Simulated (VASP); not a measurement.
Runs of VASP 6.6.1 on C. The cell holds a slab with vacuum, 6 atoms: a = 2.466 Å, b = 2.466 Å, c = 24.824 Å, α = 90.00°, β = 90.00°, γ = 120.00°. The slab is cut from a database's or a generator's crystal, which needn't be the stable form of the element.

| task | level | potentials or basis | cell | k mesh | cutoff (eV) | dipole correction | gap on the mesh (eV) | relaxed volume (Å³/atom) | largest force (eV/Å) | work function (eV) |
| --- | --- | --- | --- | --- | --- | --- | --- | --- | --- | --- |
| band structure | PBE+D3(BJ) | VASP PAW PBE potentials, release 64 (C) | P-6m2, 21.78 Å³/atom | 15 × 15 × 1 | 520 | yes | - | - | - | 4.28 |
| band structure | r2SCAN | VASP PAW PBE potentials, release 64 (C) | P-6m2, 21.78 Å³/atom | 15 × 15 × 1 | 520 | yes | - | - | 0.02 | 4.34 |
| relaxation of cell and atoms | PBE | VASP PAW PBE potentials, release 64 (C) | relaxed | 15 × 15 × 1 | 600 | - | none | (b) | 0.01 | - |
| relaxation of cell and atoms | PBE+D3(BJ) | VASP PAW PBE potentials, release 64 (C) | relaxed | 15 × 15 × 1 | 600 | - | 0.00 | - | - | - |
| band structure | PBE+D3(BJ) | VASP PAW PBE potentials, release 64 (C) | P-6m2, 21.78 Å³/atom | 9 × 9 × 1 | 520 | yes | - | - | 0.01 | 4.28 |
| relaxation of cell and atoms | LDA | VASP PAW LDA potentials, release 64 (C) | relaxed | 15 × 15 × 1 | 600 | - | none | 21.44 | 0.01 | - |
| band structure | LDA | VASP PAW LDA potentials, release 64 (C) | P-6m2, 21.78 Å³/atom | 15 × 15 × 1 | 520 | yes | - | - | 0.01 | (a) |

Alike in all rows: no spin polarisation; smearing gaussian 0.03 eV.

Question: Estimate the missing entries.

Answer: (a) 4.58; (b) 21.81.

Caveats: the PAW data sets were made with another functional, which shifts forces and pressure a little (some runs); the relaxation stopped at its first step, so nothing moved (some runs).

A k mesh can miss the band edges.

A gap of «none» marks a metal or a gap under the smearing width.

Wall time of the runs with 6 atoms in the input: PBE+D3(BJ) cell relaxation, 30 s on 4 MPI ranks; PBE+D3(BJ) band structure (2 runs), 13 to 48 s each on 4 MPI ranks; LDA band structure, 40 s on 4 MPI ranks; r2SCAN band structure, 2.2 min on 4 MPI ranks; LDA cell relaxation, 4.4 min on 2 MPI ranks; PBE cell relaxation, 12 min on 2 MPI ranks. They ran on various AMD EPYC and Intel Xeon processors. Launch command of the longest: `mpirun -np 2 vasp_std > vasp.out`. The times give a sense of scale, and aren't a controlled comparison. The hosts were shared with other jobs.
